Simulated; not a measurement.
Crystal: WO3.

```xyz
4
Lattice="3.8062 0.0000 0.0000 0.0000 3.8062 0.0000 0.0000 0.0000 3.8062" Properties=species:S:1:pos:R:3 pbc="T T T"
W     0.0000    0.0000    0.0000
O     1.9031    0.0000    0.0000
O     0.0000    1.9031    0.0000
O     0.0000    0.0000    1.9031
```

The cell comes from a database or a generator and needn't be the stable form of this composition.

```yaml
Program: an electronic-structure code
Task: relaxation of cell and atoms
Functional: BLYP
Dispersion: D3(BJ)
Potentials_or_basis: built-in PAW
Cutoff: "420 eV (not typed: the program's choice for these potentials)"
k_mesh: 7 × 7 × 7
Occupations: fermi-dirac, width 0.05 eV
Spin: no spin polarisation
```

At the start: volume 13.79 Å³/atom.

Problem. How do energy, volume and symmetry change on relaxing?

Solution. It ends after 6 steps and the volume is 14.04 Å³/atom (+1.8 %); space group Pm-3m (No. 221, to 0.05 Å).

The path:
| step | energy change (eV) | largest force (eV/Å) | volume (Å³) |
| --- | --- | --- | --- |
| 1 | 0.0000 | 0.0000 | 55.14 |
| 2 | -0.0082 | 0.0000 | 56.19 |
| 3 | -0.0086 | 0.0000 | 56.13 |
| 4 | -0.0136 | 0.0000 | 56.13 |
| 5 | -0.0134 | 0.0000 | 56.16 |
| 6 | -0.0139 | 0.0000 | 56.16 |

Final structure:
```
W O
1.0
     3.82951    0.00000    0.00000
     0.00000    3.82951    0.00000
     0.00000    0.00000    3.82951
W O
1 3
Direct
  0.00000 0.00000 0.00000
  0.50000 0.00000 0.00000
  0.00000 0.50000 0.00000
  0.00000 0.00000 0.50000
```

Caveat: the plane-wave basis is chosen anew once the cell has moved, so the energies of steps on either side of that aren't comparable; the pressure holds a Pulay correction of +0.8 GPa for the finite cutoff; the PAW data sets come from PBE, with cores solved anew for the run's functional, which leaves a small shift of forces and pressure.

A run of the BLYP+D3(BJ) cell relaxation behind this (4 atoms in its input) took 7 s (wall time) on one thread of Intel Xeon at 2.3 GHz, with a peak memory of 0.35 GiB. Launch command: `dft run input.yaml --threads 1 --pin off --max-ram 3584MiB --backend cpu --events-out ev --progress --plain --runs-dir out`. The host was shared, and the program was a development build.
